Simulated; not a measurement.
Is this Cu₃Sn structure stable?

It was relaxed at this level from a Materials Project cell.

Computed with DFT PBE, scalar-relativistic, plane waves, PAW. Plane waves to 420 eV, a 12×12×10 mesh through Γ for the 8-atom cell and 0.10 eV Gaussian smearing; no spin polarisation.

Space group P6_3/mmc (No. 194). a = 5.593 Å, b = 5.593 Å, c = 4.316 Å, α = 90.00°, β = 90.00°, γ = 120.00°
```
atom  site  symmetry       x       y       z
  Cu    6h       mm2  0.1554  0.8446  0.7500
  Sn    2c      -6m2  0.3333  0.6667  0.2500
```

Formation energies are uncorrected and refer to the elements' standard structures at the same level. The references include grey tin.

Task: These tests were run: energy against the elements; random kick, then relaxation without symmetry; elastic tensor. What do they show?

Result:

```csv
test,result
energy against the elements,+0.01 eV/atom
"random kick, then relaxation without symmetry",returns
elastic tensor,least eigenvalue 28 GPa
```

It fails none of these tests outright. Competing phases weren't compared here. Phonons away from Γ weren't computed. Undecided within the accuracy: energy against the elements.

The k mesh leaves some 4 meV/atom of noise in the energy of each metallic cell. The kick test ran on a coarse mesh. The run for the elastic tensor used a 12×12×10 k mesh and Fermi–Dirac smearing of 0.15 eV.

Wall-clock times with 8 atoms in the input, where recorded: PBE single point, 4.9 s; PBE cell relaxation (2 runs), 24 s to 2.5 min each; PBE elastic-constant run, 39 min. They ran on one thread of Intel Xeon 6975P-C (Granite Rapids). Each time covers all that its run computed. The hosts were shared with other jobs. The program was a development build.
